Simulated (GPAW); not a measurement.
Crystal: MgSe.

```
CELL_PARAMETERS angstrom
0.00000 2.72550 2.72550
2.72550 0.00000 2.72550
2.72550 2.72550 0.00000
ATOMIC_POSITIONS crystal
Se 0.50000 0.50000 0.50000
Mg 0.00000 0.00000 0.00000
```

```yaml
Program: GPAW 26.7.0
Task: relaxation of cell and atoms
Functional: PBEsol
Dispersion: D3(BJ)
Potentials_or_basis: PAW data sets generated in the run's folder for this functional
Cutoff: 800 eV
Basis: pw
k_mesh: 8 × 8 × 8
Occupations: fermi-dirac, width 0.05 eV
Spin: no spin polarisation
```

At the start: pressure -2.6 GPa; volume 20.25 Å³/atom.

**Question.** How do energy, volume and symmetry change on relaxing?

**Answer.** Over 3 steps the energy falls by 6.9 meV/atom and the volume is 19.41 Å³/atom (-4.1 %); space group Fm-3m (No. 225, to 0.05 Å).

Step by step:
```tsv
step	energy change (eV)	largest force (eV/Å)	pressure (GPa)	volume (Å³)
1	0.0000	0.0000	-2.65	40.49
2	-0.0044	0.0000	-2.21	40.20
3	-0.0137	0.0000	0.11	38.82
```

Final structure:
```xyz
2
Lattice="0.0000 2.6875 2.6875 2.6875 0.0000 2.6875 2.6875 2.6875 0.0000" Properties=species:S:1:pos:R:3 pbc="T T T"
Se    2.6875    2.6875    2.6875
Mg    0.0000    0.0000    0.0000
```

Caveat: the real-space grid changes only in steps as the cell moves.

The PBEsol+D3(BJ) cell relaxation behind this (2 atoms in its input) needed 43 s of wall time on one thread of Arm Neoverse V2. The host was shared with other jobs, which can slow a run.
